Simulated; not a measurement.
Input of a run:

input.yaml

```yaml
crystal:
  lattice:
    - [4.2976524075, 0.0, 0.0]
    - [-2.1488262038, 3.7218761616, 0.0]
    - [0.0, 0.0, 7.0078730001]
  atoms:
    - { symbol: Cd, position: [0.3333333333, 0.6666666667, 0.009644] }
    - { symbol: Cd, position: [0.0, 0.0, 0.490227] }
    - { symbol: Se, position: [0.3333333333, 0.6666666667, 0.625746] }
    - { symbol: S, position: [0.0, 0.0, 0.122382] }
kpoints:
  mp_grid: { grid: [7, 7, 4] }
  band_path:
    path:
      - [0.0, 0.0, 0.0]
      - [0.5, 0.0, 0.0]
      - [0.3333333333, 0.3333333333, 0.0]
      - [0.0, 0.0, 0.0]
      - [0.0, 0.0, 0.5]
      - [0.5, 0.0, 0.5]
      - [0.3333333333, 0.3333333333, 0.5]
      - [0.0, 0.0, 0.5]
    npoints: 10
scf:
  occupations: { method: fermi_dirac, width: 0.05 }
hamiltonian:
  xc: pbesol
  pseudopotentials: { kind: all_electron, lapw: { basis_error: 0.002 } }
output:
  forces: true
  stress: true
  eigenvalues: true
```

Potentials or basis: all-electron LAPW, scalar-relativistic.

Launch:

```sh
$ dft run input.yaml --threads 2 --pin off --max-ram 8192MiB --backend cpu --events-out ev --progress --plain --runs-dir out
```

(1) Predict the band gap along the path.

(2) What does it give for the largest force?

## Answers

(1) 0.56 eV, direct.

(2) 0.031 eV/Å.

Cost: the PBEsol band structure behind this (4 atoms in its input) took 46 s on 2 threads of Arm Neoverse V2, with a peak memory of 0.46 GiB. The host was shared, so the time is rough. The program was a development build.
